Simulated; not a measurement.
YSi2 squeezed and stretched

A database entry relaxed whole under r2SCAN (P6/mmm):

```
CELL_PARAMETERS angstrom
4.07239 0.00000 0.00000
-2.03620 3.52679 0.00000
0.00000 0.00000 3.99297
ATOMIC_POSITIONS crystal
Y 0.00000 0.00000 0.00000
Si 0.33333 0.66667 0.50000
Si 0.66667 0.33333 0.50000
```

The cell was scaled uniformly, its shape held, and the atoms relaxed at each volume with plane-wave PAW DFT (r2SCAN, 500 eV, 10×10×9 Γ-centred mesh, fermi-dirac occupations of width 0.100 eV; no spin, no spin-orbit coupling). One row is withheld.

```json
{"volume (Å³/atom)": "17.969", "energy over the lowest (meV/atom)": "22.7", "pressure (GPa)": "6.51"}
{"volume (Å³/atom)": "18.352", "energy over the lowest (meV/atom)": "?", "pressure (GPa)": "?"}
{"volume (Å³/atom)": "18.734", "energy over the lowest (meV/atom)": "2.6", "pressure (GPa)": "1.98"}
{"volume (Å³/atom)": "19.116", "energy over the lowest (meV/atom)": "0.0", "pressure (GPa)": "0.06"}
{"volume (Å³/atom)": "19.499", "energy over the lowest (meV/atom)": "1.8", "pressure (GPa)": "-1.66"}
{"volume (Å³/atom)": "19.881", "energy over the lowest (meV/atom)": "7.5", "pressure (GPa)": "-3.22"}
{"volume (Å³/atom)": "20.263", "energy over the lowest (meV/atom)": "16.7", "pressure (GPa)": "-4.61"}
```

**Question.** Fit the pressures of the other rows to the third-order Birch-Murnaghan form.

**Answer.** With f = [(V₀/V)^(2/3) − 1]/2 and P = 3B₀f(1 + 2f)^(5/2)[1 + 3(B₀′ − 4)f/2], least squares gives V₀ = 19.13 Å³ an atom, B₀ = 90.7 GPa and B₀′ = 4.4; the rows miss the fit by less than 0.01 GPa. The slope of the energies differs from these pressures by 0.07 GPa, since they are taken to zero smearing while pressures follow the free energy.

**Question.** What does the withheld row hold?

**Answer.** The fit gives 4.12 GPa at 18.352 Å³; the run gave 4.12 GPa and 9.9 meV an atom.

Caveats: the shape of the cell was held, so B₀ is an upper bound where the axes differ in stiffness; 0 K, fixed nuclei; the symmetry was kept, and this need not be the phase that is stable at 0 K; one mesh for all volumes; the relaxed cell lies far from the entry, by an error of the functional or of the entry; pressure is positive in compression.

Time and hardware: 8 timed runs behind this (inputs of 3 atoms) took 3.1 to 7 s of wall time each (median 3.6 s), on 2 threads of AMD EPYC 9R45 (Zen 5). Launch command: `dft run input.yaml --threads 2 --pin off --max-ram 5632MiB --backend cpu --events-out ev --progress --plain --runs-dir out`. The hosts were shared, so the times are rough. The program was a development build.
